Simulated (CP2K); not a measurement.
A run of CP2K 2026.2 is set up as follows.

The input nbc_scf.inp:

```
&GLOBAL
  PROJECT nbc_scf
  RUN_TYPE ENERGY_FORCE
  PRINT_LEVEL LOW
&END GLOBAL
&FORCE_EVAL
  METHOD QS
  STRESS_TENSOR ANALYTICAL
  &DFT
    BASIS_SET_FILE_NAME BASIS_MOLOPT_UZH
    POTENTIAL_FILE_NAME POTENTIAL_UZH
    &MGRID
      CUTOFF 450
      REL_CUTOFF 60
      NGRIDS 4
    &END MGRID
    &QS
      METHOD GPW
      EPS_DEFAULT 1.0E-10
    &END QS
    &KPOINTS
      SCHEME MONKHORST-PACK 10 10 10
      GAMMA_CENTERED T
      SYMMETRY T
      SYMMETRY_BACKEND SPGLIB
    &END KPOINTS
    &SCF
      SCF_GUESS ATOMIC
      EPS_SCF 1.0E-6
      MAX_SCF 100
      ADDED_MOS 13
      CHOLESKY OFF
      EPS_EIGVAL 1.0E-7
      &DIAGONALIZATION ON
        ALGORITHM STANDARD
      &END DIAGONALIZATION
      &MIXING ON
        METHOD BROYDEN_MIXING
        ALPHA 0.4
        BETA 1.5
        NBUFFER 8
      &END MIXING
      &SMEAR ON
        METHOD GAUSSIAN
        SIGMA [eV] 0.02
      &END SMEAR
    &END SCF
    &XC
      &XC_FUNCTIONAL PBE
      &END XC_FUNCTIONAL
    &END XC
    &PRINT
      &KPOINTS ON
      &END KPOINTS
      &MULLIKEN ON
      &END MULLIKEN
      &MO ON
        ENERGIES T
        OCCUPATION_NUMBERS T
        &EACH
          QS_SCF 0
        &END EACH
        ADD_LAST NUMERIC
      &END MO
    &END PRINT
  &END DFT
  &SUBSYS
    &CELL
      ABC 3.1601309158 3.1601309158 3.1601309158
      ALPHA_BETA_GAMMA 59.9999999991 59.9999999998 60.0000000003
      PERIODIC XYZ
    &END CELL
    &COORD
      SCALED
      Nb  0.0000000000 0.0000000000 0.0000000000
      C   0.5000000000 0.5000000000 0.5000000000
    &END COORD
    &KIND Nb
      BASIS_SET TZVP-MOLOPT-PBE-GTH-q13
      POTENTIAL GTH-PBE-q13
    &END KIND
    &KIND C
      BASIS_SET TZVP-MOLOPT-PBE-GTH-q4
      POTENTIAL GTH-PBE-q4
    &END KIND
    &PRINT
      &ATOMIC_COORDINATES ON
      &END ATOMIC_COORDINATES
      &CELL ON
      &END CELL
    &END PRINT
  &END SUBSYS
  &PRINT
    &FORCES ON
    &END FORCES
    &STRESS_TENSOR ON
    &END STRESS_TENSOR
  &END PRINT
&END FORCE_EVAL
```

Potentials or basis: POTENTIAL_UZH Nb GTH-PBE-q13, C GTH-PBE-q4; TZVP-MOLOPT-PBE-GTH basis.

The run is started by

```bash
$ OMP_NUM_THREADS=1 cp2k.psmp -i nbc_scf.inp -o nbc_scf.out
```

Predict the pressure.

5.8 GPa.

Estimate the band gap on the k mesh.

none (metal or under the smearing width).

Predict the Mulliken charges.

Nb +0.24; C -0.24 e.

Caveat: the basis of atomic orbitals isn't converged, which shifts pressures, moduli and gaps.

Cost: the PBE single point behind this (2 atoms in its input) took 99 s on one thread of Arm Neoverse V1. The host was shared with other jobs, which can slow a run.
